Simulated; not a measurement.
# Pb: what the functional changes, part 2 of 2

How much do pressure and electronic structure of Pb hang on the functional? The cell is held and solved under LDA, PBEsol, r²SCAN. Some runs scale the volume too.

Several functionals; a database cell (COD).

## (7) PBEsol, PAW, volume × 1.04

input.yaml

```yaml
crystal:
  lattice:
    - [3.525795425, 0.0, 0.0]
    - [-1.7628977125, 3.0534284065, 0.0]
    - [0.0, 0.0, 5.6635610674]
  atoms:
    - { symbol: Pb, position: [0.3333333333, 0.6666666667, 0.25] }
    - { symbol: Pb, position: [0.6666666667, 0.3333333333, 0.75] }
kpoints:
  mp_grid: { grid: [14, 14, 8] }
scf:
  occupations: { method: fermi_dirac, width: 0.08 }
hamiltonian:
  xc: pbesol
  pseudopotentials: { kind: paw }
output:
  forces: true
  stress: true
  eigenvalues: true
  efg: { contact_densities: true }
```

Started as:

```bash
$ dft run input.yaml --threads 1 --pin off --max-ram 2048MiB --backend cpu --events-out ev --progress --plain --runs-dir out
```

Standard output, shortened:

```text
Pb: output.efg is read without spin–orbit coupling, which moves field gradients at and beside such atoms by some per cent and up to a factor of two; PAW files take it under magnetization.noncollinear and magnetization.spin_orbit
[...]
Pseudopotentials: kind: paw
Pseudopotential: Pb, paw, valence charge 14, recommended cutoff 420 eV (normal)
Functional definition: PBEsol
[...]
Crystal: 2 atoms, lattice volume = 60.973 Å³
Basis set: ecut = 420 eV, 1165 PW (Γ), exchange–correlation on 48×48×80 points (8 copies of the dense FFT grid, shifted against one another)
Bands: 18, of which v1, the nominal top of the filled ones, is band 14 counted from 1 (13 counted from 0)
Symmetry: 24 space group operations
Space group: P63/mmc (ITA 194), of the structure as read, at distance tolerance 3.9e-5 Å
k-points: 120 of 1568
[...]
  atom   1  Pb     0.00000000    -0.00000000     0.00000000
  atom   2  Pb     0.00000000     0.00000000     0.00000000
[...]
--- Stress (GPa, compression-positive) ---
       -1.353746       0.000000       0.000000
        0.000000      -1.353746       0.000000
        0.000000       0.000000       0.147594
  P = ⅓ Tr σ = -0.8533 GPa (-8.533 kbar)
--- PAW observables at the nuclei: V_zz in 10²¹ V/m², potentials from the cell's mean, atoms counted from 1 ---
  atom   1  Pb V_zz =    -4.643421   η = 0.0000   by run symmetry: allowed
            electrostatic potential = -17481.860304 V   contact ρ = 16511732.421115 e/Å³
  atom   2  Pb V_zz =    -4.643421   η = 0.0000   by run symmetry: allowed
            electrostatic potential = -17481.860304 V   contact ρ = 16511732.421115 e/Å³
--- Band table (eV; the first three rows and the last of 120) ---
  k-point 0: bands = ["-6.3265", "-6.2881", "-6.2765", "-6.2765", "-6.2546", "-6.2546", "-6.2167", "-6.2167", "-6.0390", "-6.0390", "-1.0216", "2.7235", "6.5526", "16.0467", "16.0467", "17.8674", "17.8674", "18.4968"]
[...]
```

Wall time 8.2 s (1 thread of Arm Neoverse V1, shared host); peak memory 0.43 GiB.

This run gives: pressure -0.85 GPa; no gap; Vzz Pb1 -4.64 (η = 0.00) (10²¹ V/m²).

## (8) r²SCAN, LAPW

input.yaml

```yaml
crystal:
  lattice:
    - [3.4800006906, 0.0, 0.0]
    - [-1.7400003453, 3.0137690032, 0.0]
    - [0.0, 0.0, 5.59]
  atoms:
    - { symbol: Pb, position: [0.3333333333, 0.6666666667, 0.25] }
    - { symbol: Pb, position: [0.6666666667, 0.3333333333, 0.75] }
kpoints:
  mp_grid: { grid: [14, 14, 8] }
  band_path:
    path:
      - [0.0, 0.0, 0.0]
      - [0.5, 0.0, 0.0]
      - [0.3333333333, 0.3333333333, 0.0]
      - [0.0, 0.0, 0.0]
      - [0.0, 0.0, 0.5]
      - [0.5, 0.0, 0.5]
      - [0.3333333333, 0.3333333333, 0.5]
      - [0.0, 0.0, 0.5]
      - [0.5, 0.0, 0.5]
    npoints: 5
scf:
  occupations: { method: fermi_dirac, width: 0.08 }
hamiltonian:
  xc: r2scan
  pseudopotentials: { kind: all_electron, lapw: { basis_error: 0.0005 } }
output:
  forces: true
  stress: true
  eigenvalues: true
```

Started as:

```bash
$ dft run input.yaml --threads 1 --pin off --max-ram 2048MiB --backend cpu --events-out ev --progress --plain --runs-dir out
```

Standard output, shortened:

```text
LAPW: plane waves up to 6.761 Å⁻¹, error target 5.0e-4 eV per atom; small_component_spin mean_spin; Pb in spheres of 1.721 Å, 36 of its electrons in bands, Dirac shells []
[...]
[... 2 set-up lines as earlier in the session ...]
Functional definition: r2SCAN
[...]
Crystal: 2 atoms, lattice volume = 58.627 Å³
Basis set: ecut = 174.1404567776786 eV, 313 PW (Γ), exchange–correlation at level 3
Bands: 44, of which v1, the nominal top of the filled ones, is band 36 counted from 1 (35 counted from 0)
[... 2 set-up lines as earlier in the session ...]
k-points: 120 of 1568
[...]
SCF iter   1: F=—  HF=-1136268.518154 eV  |F-HF|=—  |Δ(HF+E_count)|=         —  Δρ=2.78e-3  dr2=4.12e-3  dr2_τ=1.15e0  ethr=5.68e-6  ⟨swp⟩=4.0  Hψ=35240  notcnv=0
[...]
the basis was enlarged: its passes take 986.5 KiB over the memory plan, 1 of 1 planned eigensolver slots
[...]
SCF iter   7: F=-1136268.519821 eV  HF=-1136268.519821 eV  |F-HF|=3.98e-8  |Δ(HF+E_count)|=   3.39e-6  Δρ=3.77e-6  dr2=7.42e-9  dr2_τ=3.06e-8  ethr=4.10e-10  ⟨swp⟩=3.7  Hψ=17495  notcnv=0
[...]
NSCF: frozen V_eff on 41 k-points
SCF converged after 7 iterations
Free energy (F): -1136268.519821 eV
[...]
E sigma→0 (E₀):  -1136268.508222 eV
Entropy (-TS):   -0.023198 eV (-11.599 meV/atom)
Fermi energy:    16.256076 eV
[...]
--- Forces (eV/Å), atoms counted from 1 ---
  atom   1  Pb     0.00000000    -0.00000000     0.00000000
  atom   2  Pb     0.00000000     0.00000000     0.00000000
[...]
--- Stress (GPa, compression-positive) ---
        2.173425       0.000000       0.000000
        0.000000       2.173425       0.000000
        0.000000       0.000000       4.180821
  P = ⅓ Tr σ = 2.8426 GPa (28.426 kbar)
--- Band table (eV; the first three rows and the last of 120) ---
[...]
```

Wall time 58 s (1 thread of Arm Neoverse V1, shared host); peak memory 0.65 GiB.

Result: pressure 2.84 GPa; no gap.

## (9) r²SCAN, PAW

Edit input.yaml of step 8 so:

```diff
@@ -26,3 +26,3 @@
   xc: r2scan
-  pseudopotentials: { kind: all_electron, lapw: { basis_error: 0.0005 } }
+  pseudopotentials: { kind: paw }
 output:
@@ -31 +31,2 @@
   eigenvalues: true
+  efg: { contact_densities: true }
```

Started as:

```bash
$ dft run input.yaml --threads 1 --pin off --max-ram 2048MiB --backend cpu --events-out ev --progress --plain --runs-dir out
```

Standard output, shortened:

```text
Pb: output.efg is read without spin–orbit coupling, which moves field gradients at and beside such atoms by some per cent and up to a factor of two; PAW files take it under magnetization.noncollinear and magnetization.spin_orbit
[...]
[... 1 set-up line as earlier in the session ...]
Pseudopotential: Pb, paw, valence charge 14, recommended cutoff 500 eV (meta_gga)
[... 1 set-up line as earlier in the session ...]
[...]
Crystal: 2 atoms, lattice volume = 58.627 Å³
Basis set: ecut = 500 eV, 1473 PW (Γ), exchange–correlation on 108×108×180 points (64 copies of the dense FFT grid, shifted against one another)
Bands: 18, of which v1, the nominal top of the filled ones, is band 14 counted from 1 (13 counted from 0)
[... 2 set-up lines as earlier in the session ...]
k-points: 120 of 1568
[...]
  atom   1  Pb     0.00000000    -0.00000000     0.00000000
  atom   2  Pb     0.00000000     0.00000000     0.00000000
[...]
--- Stress (GPa, compression-positive) ---
        2.164278       0.000000       0.000000
        0.000000       2.164278       0.000000
        0.000000       0.000000       4.169714
  P = ⅓ Tr σ = 2.8328 GPa (28.328 kbar)
--- PAW observables at the nuclei: V_zz in 10²¹ V/m², potentials from the cell's mean, atoms counted from 1 ---
  atom   1  Pb V_zz =    -6.157666   η = 0.0000   by run symmetry: allowed
            electrostatic potential = -17483.351976 V   contact ρ = 16525399.511362 e/Å³
  atom   2  Pb V_zz =    -6.157666   η = 0.0000   by run symmetry: allowed
            electrostatic potential = -17483.351976 V   contact ρ = 16525399.511362 e/Å³
--- Band table (eV; the first three rows and the last of 120) ---
  k-point 0: bands = ["-6.4344", "-6.3817", "-6.3709", "-6.3709", "-6.3447", "-6.3447", "-6.2985", "-6.2985", "-6.0887", "-6.0887", "-1.1269", "3.0721", "6.8929", "17.1896", "17.1896", "19.2027", "19.2027", "19.9065"]
[...]
```

Wall time 24 s (1 thread of Arm Neoverse V1, shared host); peak memory 0.56 GiB.

Read from it: pressure 2.83 GPa; no gap; Vzz Pb1 -6.16 (η = 0.00) (10²¹ V/m²).

## (10) r²SCAN, LAPW, volume × 0.96

input.yaml

```yaml
crystal:
  lattice:
    - [3.4329678887, 0.0, 0.0]
    - [-1.7164839444, 2.973037402, 0.0]
    - [0.0, 0.0, 5.5144501982]
  atoms:
    - { symbol: Pb, position: [0.3333333333, 0.6666666667, 0.25] }
    - { symbol: Pb, position: [0.6666666667, 0.3333333333, 0.75] }
kpoints:
  mp_grid: { grid: [14, 14, 8] }
scf:
  occupations: { method: fermi_dirac, width: 0.08 }
hamiltonian:
  xc: r2scan
  pseudopotentials: { kind: all_electron, lapw: { basis_error: 0.0005 } }
output:
  forces: true
  stress: true
  eigenvalues: true
```

Started as:

```bash
$ dft run input.yaml --threads 1 --pin off --max-ram 2048MiB --backend cpu --events-out ev --progress --plain --runs-dir out
```

Standard output, shortened:

```text
LAPW: plane waves up to 6.878 Å⁻¹, error target 5.0e-4 eV per atom; small_component_spin mean_spin; Pb in spheres of 1.698 Å, 36 of its electrons in bands, Dirac shells []
[...]
[... 3 set-up lines as earlier in the session ...]
[...]
Crystal: 2 atoms, lattice volume = 56.282 Å³
Basis set: ecut = 180.25636055097746 eV, 313 PW (Γ), exchange–correlation at level 3
Bands: 44, of which v1, the nominal top of the filled ones, is band 36 counted from 1 (35 counted from 0)
[... 1 set-up line as earlier in the session ...]
Space group: P63/mmc (ITA 194), of the structure as read, at distance tolerance 3.8e-5 Å
k-points: 120 of 1568
[...]
SCF iter   1: F=—  HF=-1136268.457104 eV  |F-HF|=—  |Δ(HF+E_count)|=         —  Δρ=2.91e-3  dr2=4.21e-3  dr2_τ=1.19e0  ethr=5.80e-6  ⟨swp⟩=4.0  Hψ=35313  notcnv=0
[...]
the basis was enlarged: its passes take 1.3 MiB over the memory plan, 1 of 1 planned eigensolver slots
[...]
SCF iter   7: F=-1136268.460329 eV  HF=-1136268.460329 eV  |F-HF|=2.84e-8  |Δ(HF+E_count)|=   4.99e-6  Δρ=3.53e-6  dr2=5.85e-9  dr2_τ=2.05e-8  ethr=3.30e-10  ⟨swp⟩=3.6  Hψ=17476  notcnv=0
[...]
SCF converged after 7 iterations
Free energy (F): -1136268.460329 eV
[...]
E sigma→0 (E₀):  -1136268.449422 eV
Entropy (-TS):   -0.021815 eV (-10.907 meV/atom)
Fermi energy:    17.102657 eV
[...]
--- Forces (eV/Å), atoms counted from 1 ---
  atom   1  Pb    -0.00000000     0.00000000    -0.00000000
  atom   2  Pb     0.00000000    -0.00000000     0.00000000
[...]
--- Stress (GPa, compression-positive) ---
        4.569470       0.000000       0.000000
        0.000000       4.569470      -0.000000
        0.000000      -0.000000       7.016733
  P = ⅓ Tr σ = 5.3852 GPa (53.852 kbar)
--- Band table (eV; the first three rows and the last of 120) ---
[...]
```

Wall time 52 s (1 thread of Arm Neoverse V1, shared host); peak memory 0.65 GiB.

In short: pressure 5.39 GPa; no gap.

## (11) r²SCAN, PAW, volume × 0.96

Edit input.yaml of step 10 so:

```diff
@@ -14,3 +14,3 @@
   xc: r2scan
-  pseudopotentials: { kind: all_electron, lapw: { basis_error: 0.0005 } }
+  pseudopotentials: { kind: paw }
 output:
@@ -19 +19,2 @@
   eigenvalues: true
+  efg: { contact_densities: true }
```

Started as:

```bash
$ dft run input.yaml --threads 1 --pin off --max-ram 2048MiB --backend cpu --events-out ev --progress --plain --runs-dir out
```

Standard output, shortened:

```text
Pb: output.efg is read without spin–orbit coupling, which moves field gradients at and beside such atoms by some per cent and up to a factor of two; PAW files take it under magnetization.noncollinear and magnetization.spin_orbit
[...]
[... 3 set-up lines as earlier in the session ...]
[...]
Crystal: 2 atoms, lattice volume = 56.282 Å³
Basis set: ecut = 500 eV, 1413 PW (Γ), exchange–correlation on 108×108×180 points (64 copies of the dense FFT grid, shifted against one another)
Bands: 18, of which v1, the nominal top of the filled ones, is band 14 counted from 1 (13 counted from 0)
[... 2 set-up lines as earlier in the session ...]
k-points: 120 of 1568
[...]
  atom   1  Pb    -0.00000000     0.00000000     0.00000000
  atom   2  Pb    -0.00000000    -0.00000000    -0.00000000
[...]
--- Stress (GPa, compression-positive) ---
        4.560705       0.000000       0.000000
        0.000000       4.560705       0.000000
        0.000000      -0.000000       7.005299
  P = ⅓ Tr σ = 5.3756 GPa (53.756 kbar)
--- PAW observables at the nuclei: V_zz in 10²¹ V/m², potentials from the cell's mean, atoms counted from 1 ---
  atom   1  Pb V_zz =    -6.796578   η = 0.0000   by run symmetry: allowed
            electrostatic potential = -17484.200071 V   contact ρ = 16525395.393764 e/Å³
  atom   2  Pb V_zz =    -6.796578   η = 0.0000   by run symmetry: allowed
            electrostatic potential = -17484.200071 V   contact ρ = 16525395.393764 e/Å³
--- Band table (eV; the first three rows and the last of 120) ---
  k-point 0: bands = ["-5.8498", "-5.7819", "-5.7697", "-5.7697", "-5.7395", "-5.7395", "-5.6875", "-5.6875", "-5.4524", "-5.4524", "-0.7959", "3.6815", "7.3141", "18.0732", "18.0732", "20.1866", "20.1866", "20.9363"]
[...]
```

Wall time 19 s (1 thread of Arm Neoverse V1, shared host); peak memory 0.56 GiB.

Read from it: pressure 5.38 GPa; no gap; Vzz Pb1 -6.80 (η = 0.00) (10²¹ V/m²).

## (12) Functionals side by side

| run | pressure (GPa) | Vzz Pb1 (10²¹ V/m²) | SCF cycles, all passes |
| --- | --- | --- | --- |
| LDA, LAPW | -0.64 | – | 6 |
| LDA, PAW | -0.65 | -5.24 | 7 |
| PBEsol, LAPW | 1.00 | – | 6 |
| PBEsol, PAW | 0.99 | -5.24 | 7 |
| PBEsol, LAPW, volume × 1.04 | -0.85 | – | 6 |
| PBEsol, PAW, volume × 1.04 | -0.85 | -4.64 | 7 |
| r²SCAN, LAPW | 2.84 | – | 7 |
| r²SCAN, PAW | 2.83 | -6.16 | 7 |
| r²SCAN, LAPW, volume × 0.96 | 5.39 | – | 7 |
| r²SCAN, PAW, volume × 0.96 | 5.38 | -6.80 | 7 |

## (13) What came out

The summary covers parts 1 to 2.

| quantity | value |
| --- | --- |
| pressure, LDA (LAPW) | -0.64 GPa |
| pressure, PBEsol (LAPW) | 1.00 GPa |
| pressure, r²SCAN (LAPW) | 2.84 GPa |
| pressure, PBEsol, LAPW, volume × 1.04 | -0.85 GPa |
| pressure, r²SCAN, LAPW, volume × 0.96 | 5.39 GPa |

In words: LAPW pressures run LDA (-0.6 GPa) < PBEsol (1.0 GPa) < r²SCAN (2.8 GPa); a lower pressure means a smaller equilibrium volume. A straight line through the two PBEsol volumes puts zero pressure near 29.95 Å³/atom. Over the pairs set side by side here (LDA, PBEsol, PBEsol, r²SCAN, r²SCAN), PAW stays within 0.01 GPa of LAPW. Spin-orbit coupling is left out, though the cell holds Pb; in elements this heavy it can shift bands and gaps by tenths of an eV.
